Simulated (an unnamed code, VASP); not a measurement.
**Two plane-wave programs on BP**

The input INCAR:

```
PREC = Accurate ; ENCUT = 520
EDIFF = 1E-6 ; ISMEAR = 0
SIGMA = 0.02 ; LREAL = False
LASPH = True ; NELM = 80
ALGO = Normal ; ISIF = 2
LWAVE = False ; LCHARG = False
GGA = PS ; NBANDS = 16
```

KPOINTS

```
regular mesh
0
Gamma
  8 8 6
```

File POSCAR:

```
BP
1.0
    2.1583962207      2.1583962207      0.0000000000
   -2.2621087682      2.2621087682      0.0000000000
    0.0000000000      0.0000000000      4.5654919503
B P
2 2
Direct
    0.0000000000      0.0000000000      0.0023095247
    0.5000000000      0.5000000000      0.5023095247
    0.5000000000      0.0000000000      0.7476904753
    0.0000000000      0.5000000000      0.2476904753
```

Input for the unnamed code:

```yaml
crystal:
  lattice:
    - [2.1583962207, 2.1583962207, 0.0]
    - [-2.2621087682, 2.2621087682, 0.0]
    - [0.0, 0.0, 4.5654919503]
  atoms:
    - { symbol: B, position: [0.0, 0.0, 0.0023095247] }
    - { symbol: B, position: [0.5, 0.5, 0.5023095247] }
    - { symbol: P, position: [0.5, 0.0, 0.7476904753] }
    - { symbol: P, position: [0.0, 0.5, 0.2476904753] }
basis:
  ecutwfc: 420
kpoints:
  mp_grid: { grid: [8, 8, 6] }
  band_path: { path: [VBM, CBM], npoints: 2 }
hamiltonian:
  xc: pbesol
scf:
  occupations: { method: gaussian, width: 0.02 }
output:
  forces: true
  stress: true
  eigenvalues: true
checkpoint:
  read: start.run
  write: ck
  compress: false
  write_wavefunctions: false
  write_every: 100000
```

Alike in both runs: task single point; functional PBEsol; k mesh 8 × 8 × 6; occupations gaussian, width 0.02 eV; no spin polarisation.

|  | VASP | unnamed code |
| --- | --- | --- |
| version | VASP 6.6.1 | unnamed code |
| potentials or method | VASP PAW PBE potentials, release 64 (B, P) | scalar-relativistic, plane waves, PAW |
| plane-wave cutoff (eV) | 520 | 420 |
| valence electrons in the cell | 16 | 16 |

|  | VASP | unnamed code | unnamed code less VASP |
| --- | --- | --- | --- |
| gap on the k mesh at the Fermi level (eV) | 0.57 | 0.58 | +0.007 |
| least direct gap on the mesh (eV) | 0.61 | 0.62 | +0.007 |
| pressure (GPa) | 6.6 | 6.5 | -0.11 |
| largest component of the traceless stress (GPa) | 9.79 | 9.75 | -0.040 |

Caveats: the PAW data sets were made with another functional, which shifts forces and pressure a little (VASP). A k mesh can miss the band edges. A hybrid or GW would open this gap; PBEsol tends to underestimate it.

Cost of the runs:

- unnamed code: 7.2 s of wall time on 1 thread of an Intel Xeon 6975P-C (Granite Rapids), started by `dft run input.yaml --threads 1 --pin off --max-ram 2560MiB --backend cpu --events-out ev --progress --plain --runs-dir out`.

Each time is that of a single run on a host shared with other jobs, which can slow it. A time includes anything else that the run computed. The unnamed code was a development build. These times show the scale of the cost.
